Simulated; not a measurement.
Crystal: MnCl2 (Scacchite).

```
CELL_PARAMETERS angstrom
1.84300 1.06406 5.82333
-1.84300 1.06406 5.82333
0.00000 -2.12811 5.82333
ATOMIC_POSITIONS crystal
Mn 0.00000 0.00000 0.00000
Cl 0.75000 0.75000 0.75000
Cl 0.25000 0.25000 0.25000
```

Base run:

```yaml
Program: an electronic-structure code
Functional: PBE
Potentials_or_basis: built-in PAW
Cutoff: "420 eV (not typed: the program's choice for these potentials)"
k_mesh: 7 × 7 × 7
Occupations: fermi-dirac, width 0.05 eV
Spin: collinear spin, ferromagnetic start
Starting_moments: "[6.0, 0.0, 0.0] μB"
Fixed_moment: 6 μB
```

Its results: pressure 6.9 GPa; site moments Mn +4.55; Cl +0.38 μB; largest force 0.621 eV/Å.

Problem. The run is repeated on the same cell with these changes: fixed moment from 6 μB to 4 μB; moments at the start from [6.0, 0.0, 0.0] to [4.0, 0.0, 0.0]. What comes out?

Solution. Pressure -4.3 GPa; site moments Mn +3.70; Cl +0.02 μB; largest force 0.786 eV/Å.

Caveats: the cell's inner coordinates are idealised or old, which leaves forces on the atoms; the total moment is fixed, so each spin has its own Fermi level; a cell with one magnetic atom can't hold antiferromagnetic order, which such compounds often take; the thresholds are loose for stress.

Of two timed runs behind this (PBE single point; inputs of 3 atoms), the shorter needed 5.7 s of wall time and the longer 7.2 s, on 2 threads of Arm Neoverse V2. Launch command: `dft run input.yaml --threads 2 --pin off --max-ram 5632MiB --backend cpu --events-out ev --progress --plain --runs-dir out`. The hosts were shared, so the times are rough. The program was a development build.
